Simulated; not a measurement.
A 6-atom cell of PbI2 started from a crystallographic database at its r2SCAN+rVV10 geometry, run in a PAW code at 4 levels of theory. Spin-unpolarised throughout; all numbers are computed.

The LDA input:
```yaml
crystal:
  lattice:
    - [4.5614484119, 0.0, 0.0]
    - [-2.280724206, 3.9503302027, 0.0]
    - [0.0, 0.0, 14.1296794374]
  atoms:
    - { symbol: Pb, position: [0.3333333333, 0.6666666667, 2.29618e-05] }
    - { symbol: Pb, position: [0.6666666667, 0.3333333333, 0.5000229618] }
    - { symbol: I, position: [0.3333333333, 0.6666666667, 0.3668611698] }
    - { symbol: I, position: [0.6666666667, 0.3333333333, 0.8668611698] }
    - { symbol: I, position: [0.0, 0.0, 0.6331158684] }
    - { symbol: I, position: [0.0, 0.0, 0.1331158684] }
kpoints:
  mp_grid: { grid: [6, 6, 2] }
  band_path:
    path:
      - [0.0, 0.0, 0.0]
      - [0.5, 0.0, 0.0]
      - [0.3333333333, 0.3333333333, 0.0]
      - [0.0, 0.0, 0.5]
      - [0.5, 0.0, 0.5]
      - [0.3333333333, 0.3333333333, 0.5]
    npoints: 1
hamiltonian:
  xc: lda
scf:
  occupations: { method: fixed }
  n_extra_bands: 5
output:
  forces: true
  stress: true
  eigenvalues: true
```

Main results, then, where recorded, the levels near the gap in eV from the Fermi energy (columns number the bands from 0), one row a point of the path (Γ, M, K, A, L, H):
```
Crystal: 6 atoms, lattice volume = 254.606 Å³
Symmetry: 12 space group operations
Space group: P63mc (ITA 186)
```
```
Basis set: ecut = 420 eV, 4985 PW (Γ)
Bands: 53, of which v1, the nominal top of the filled ones, is band 48 counted from 1 (47 counted from 0)
k-points: 14 of 72
Free energy (F): -52631.575752 eV
Fermi energy:    4.682727 eV
--- Forces (eV/Å), atoms counted from 1 ---
  atom   1  Pb      0.00000      0.00000    -0.00187
  atom   2  Pb      0.00000      0.00000    -0.00187
  atom   3  I       0.00000      0.00000      0.19165
  atom   4  I       0.00000      0.00000      0.19165
  atom   5  I       0.00000      0.00000    -0.18979
  atom   6  I       0.00000      0.00000    -0.18979
--- Stress (GPa, compression-positive) ---
       -1.507178       0.000000       0.000000
        0.000000      -1.507178       0.000000
        0.000000       0.000000      -1.585646
  P = ⅓ Tr σ = -1.5333 GPa (-15.333 kbar)
```
```tsv
band_43	band_44	band_45	band_46	band_47	band_48	band_49	band_50
-0.879	-0.768	-0.701	-0.701	0.000	2.056	2.321	3.100
-1.111	-1.041	-0.909	-0.749	-0.673	2.695	3.129	3.540
-1.351	-1.351	-0.771	-0.292	-0.292	3.145	3.454	3.454
-0.766	-0.766	-0.766	-0.298	-0.298	2.190	2.190	3.145
-1.438	-0.915	-0.915	-0.590	-0.590	2.839	2.839	3.750
-1.167	-1.160	-1.160	-0.424	-0.424	3.549	3.549	3.599
```

LDA gives a direct gap of 2.06 eV at Γ.

**Question.** In the first input these blocks are replaced (the band path and keys that only write files left aside):
```yaml
hamiltonian:
  xc: r2scan
```
What comes out?

**Answer.**
```
Basis set: ecut = 500 eV, 6453 PW (Γ)
Bands: 53, of which v1, the nominal top of the filled ones, is band 48 counted from 1 (47 counted from 0)
k-points: 14 of 72
Free energy (F): -53958.374330 eV
Fermi energy:    4.751632 eV
--- Forces (eV/Å), atoms counted from 1 ---
  atom   1  Pb      0.00000      0.00000    -0.00047
  atom   2  Pb      0.00000      0.00000    -0.00047
  atom   3  I       0.00000      0.00000      0.00838
  atom   4  I       0.00000      0.00000      0.00838
  atom   5  I       0.00000      0.00000    -0.00792
  atom   6  I       0.00000      0.00000    -0.00792
--- Stress (GPa, compression-positive) ---
        0.728636       0.000000       0.000000
        0.000000       0.728636       0.000000
        0.000000       0.000000       0.700456
  P = ⅓ Tr σ = 0.7192 GPa (7.192 kbar)
```
```tsv
band_43	band_44	band_45	band_46	band_47	band_48	band_49	band_50
-0.991	-0.834	-0.814	-0.814	0.000	2.636	2.827	3.503
-1.217	-1.031	-0.984	-0.860	-0.692	3.218	3.605	3.955
-1.430	-1.430	-0.876	-0.314	-0.314	3.641	3.930	3.930
-0.877	-0.877	-0.877	-0.296	-0.296	2.731	2.731	3.547
-1.488	-1.023	-1.023	-0.628	-0.628	3.344	3.344	4.165
-1.262	-1.249	-1.249	-0.426	-0.426	4.018	4.018	4.077
```
r2SCAN gives a direct gap of 2.64 eV at Γ. The mean pressure is +0.72 GPa (compression positive), so r2SCAN would enlarge the cell's volume.

DDH-PBE0. Against the first input these blocks differ (the band path and keys that only write files left aside):
```yaml
crystal:
  # lattice and atoms as above
  host: atoms
hamiltonian:
  xc:
    exchange: pbe
    correlation: pbe
    exx: { coeff: inverse_dielectric }
```

```
ε∞ on k-mesh 6×6×4 of a primitive cell: xx 6.5487, yy 6.5487, zz 4.9505; 3/Tr ε∞, of that cell with its empty space = 0.1662242066373321
Basis set: ecut = 420 eV, 4985 PW (Γ)
Bands: 53, of which v1, the nominal top of the filled ones, is band 48 counted from 1 (47 counted from 0)
k-points: 14 of 72
Exchange kernel: α = 0.1662, full range, Wigner–Seitz truncation, v(0) = 23919.5751 eV·Å³, q-mesh 6×6×2
hybrid outer 1: dexx = +8.277e-3 eV, tail = 1.58e-5 eV
hybrid outer 2: dexx = +1.745e-7 eV, tail = 6.52e-9 eV, Δε = 1.38e-3 eV, ΔF = 6.84e-3 eV/Å
Free energy (F): -53879.285124 eV
Fermi energy:    4.457564 eV
--- Forces (eV/Å), atoms counted from 1 ---
  atom   1  Pb      0.00000      0.00000    -0.00233
  atom   2  Pb      0.00000      0.00000    -0.00233
  atom   3  I       0.00000      0.00000      0.03558
  atom   4  I       0.00000      0.00000      0.03558
  atom   5  I       0.00000      0.00000    -0.03325
  atom   6  I       0.00000      0.00000    -0.03325
--- Stress (GPa, compression-positive) ---
        0.914872       0.000000       0.000000
        0.000000       0.914872       0.000000
        0.000000       0.000000       0.811850
  P = ⅓ Tr σ = 0.8805 GPa (8.805 kbar)
```
```tsv
band_43	band_44	band_45	band_46	band_47	band_48	band_49	band_50
-1.050	-0.903	-0.864	-0.864	0.000	3.118	3.345	4.096
-1.289	-1.093	-1.050	-0.913	-0.734	3.735	4.165	4.553
-1.515	-1.515	-0.932	-0.337	-0.337	4.182	4.499	4.499
-0.931	-0.931	-0.931	-0.319	-0.319	3.230	3.230	4.143
-1.578	-1.085	-1.085	-0.668	-0.668	3.878	3.878	4.773
-1.338	-1.326	-1.326	-0.455	-0.455	4.591	4.591	4.646
```

The DDH-PBE0 gap is direct at Γ: 3.12 eV. With the atoms held, the mean pressure is +0.9 GPa (compression positive). The stress of a hybrid is loosely converged here.

**Question.** Another run on the same cell gave
```
Basis set: ecut = 420 eV, 4985 PW (Γ)
Bands: 53, of which v1, the nominal top of the filled ones, is band 48 counted from 1 (47 counted from 0)
k-points: 14 of 72
hybrid outer 1: dexx = +2.725e-2 eV, tail = 8.27e-5 eV
hybrid outer 2: dexx = +1.201e-6 eV, tail = 4.27e-8 eV, Δε = 3.41e-3 eV, ΔF = 2.01e-2 eV/Å
hybrid outer 3: dexx = +9.791e-10 eV, tail = 7.48e-10 eV, Δε = 2.67e-5 eV, ΔF = 4.61e-4 eV/Å
Free energy (F): -53884.830819 eV
Fermi energy:    4.177177 eV
--- Forces (eV/Å), atoms counted from 1 ---
  atom   1  Pb      0.00000      0.00000    -0.00184
  atom   2  Pb      0.00000      0.00000    -0.00184
  atom   3  I       0.00000      0.00000      0.07271
  atom   4  I       0.00000      0.00000      0.07271
  atom   5  I       0.00000      0.00000    -0.07088
  atom   6  I       0.00000      0.00000    -0.07088
--- Stress (GPa, compression-positive) ---
        0.745013       0.000000       0.000000
        0.000000       0.745013       0.000000
        0.000000       0.000000       0.607375
  P = ⅓ Tr σ = 0.6991 GPa (6.991 kbar)
```
```tsv
band_43	band_44	band_45	band_46	band_47	band_48	band_49	band_50
-1.121	-0.962	-0.930	-0.930	0.000	3.578	3.802	4.563
-1.368	-1.131	-1.115	-0.981	-0.765	4.198	4.635	5.031
-1.594	-1.594	-0.999	-0.357	-0.357	4.655	4.979	4.979
-0.998	-0.998	-0.998	-0.331	-0.331	3.687	3.687	4.612
-1.653	-1.157	-1.157	-0.705	-0.705	4.344	4.344	5.258
-1.416	-1.403	-1.403	-0.473	-0.473	5.072	5.072	5.130
```
Which level of theory gave it?

**Answer.** It is PBE0, judged by the exchange loop and the size of the gap (a near hybrid could fit too), on 6×6×2; the blocks that differ from the first input, but for the band path:
```yaml
hamiltonian:
  xc: pbe0
```
PBE0 gives a direct gap of 3.58 eV at Γ. The mean pressure at these positions is +0.7 GPa, compression counted positive. (The program warns that its thresholds are loose for a hybrid's stress.)

Totals of different functionals can't be compared.

Spin-orbit coupling is left out; in compounds of Pb, Bi, Tl or Hg it can lower a gap by up to about 1 eV, split its edges or invert the bands.

Timing: 8 timed runs behind this (inputs of 6 atoms) needed 7.5 s to 2.6 min of wall time each (median 63 s), on 2 threads of AMD EPYC 7R13 (Zen 3), plus one NVIDIA H100 GPU for 2 of the runs. For example: LDA single point, 7.5 s on 2 threads; r2SCAN single point, 18 s on 2 threads; PBE band structure, 23 s on 2 threads; r2SCAN+rVV10 relaxation, 1.7 min on 2 threads; PBE0 single point, 2 min on one NVIDIA H100 GPU, with 2 threads. Launch command of the longest: `dft run input.yaml --threads 2 --pin off --max-ram 20275MiB --backend cpu --events-out ev --progress --plain --runs-dir out`. This isn't a like-for-like benchmark. The machines were shared with other jobs. The program was a development build.
